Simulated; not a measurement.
## LaCoC2: tuning --slots

Input of the first run (--slots 16); the others differ in this setting and in those tied to it:

input.yaml

```yaml
crystal:
  lattice:
    - [2.7288346364, -2.73066533, 0.0]
    - [2.7288346364, 2.73066533, 0.0]
    - [-1.5905439223, 0.0, 7.2354133343]
  atoms:
    - { symbol: La, position: [0.9238038, 0.0736103, 0.00229348] }
    - { symbol: La, position: [0.0736103, 0.9238038, 0.50229348] }
    - { symbol: Co, position: [0.48468441, 0.6290031, 0.19523063], spin: 2.0 }
    - { symbol: Co, position: [0.6290031, 0.48468441, 0.69523063], spin: 2.0 }
    - { symbol: C, position: [0.55796198, 0.40507093, 0.42575803] }
    - { symbol: C, position: [0.40507093, 0.55796198, 0.92575803] }
    - { symbol: C, position: [0.50834377, 0.15152072, 0.27371886] }
    - { symbol: C, position: [0.15152072, 0.50834377, 0.77371886] }
hamiltonian:
  xc: pbe
  pseudopotentials: { kind: paw }
  hubbard:
    sites:
      - { species: Co, l: d, u_eff: 3.0 }
      - { species: La, l: f, u_eff: 5.0 }
magnetization:
  spin_polarized: true
kpoints:
  mp_grid: { grid: [6, 6, 3] }
scf:
  occupations: { method: fermi_dirac, width: 0.1 }
output:
  forces: true
  stress: true
  eigenvalues: true
```

Potentials or basis: built-in PAW.

The run is started by

```bash
$ dft run input.yaml --threads 16 --pin off --max-ram 65536MiB --backend cpu --events-out ev --progress --plain --runs-dir out --slots 16
```

The cell comes from a database or a generator and needn't be the stable form of this composition.

Hardware: 16 threads of Arm Neoverse N1.

```tsv
--slots	energy less the last converged row (meV/atom)	SCF cycles	wall time (s)	peak memory (GiB)
16	0.00	40	26	1.2
8	0.00	40	28	1
4	0.00	40	34	0.98
2	0.00	40	50	0.88
1	0.00	40	86	0.84
```

Fastest here: 16 (26 s), level within noise with 8; slowest of those that converged: 1 (86 s). These are single runs, one after another on one machine, so differences under about a fifth mean little.

Caveat: the magnetic or orbital state may not be the lowest; the starting moments collapsed, and a magnetic state may lie lower; the U is typed as a test and isn't derived for this compound; the starting moments weren't kept. The state reached can hang on the start; a lower one may exist.
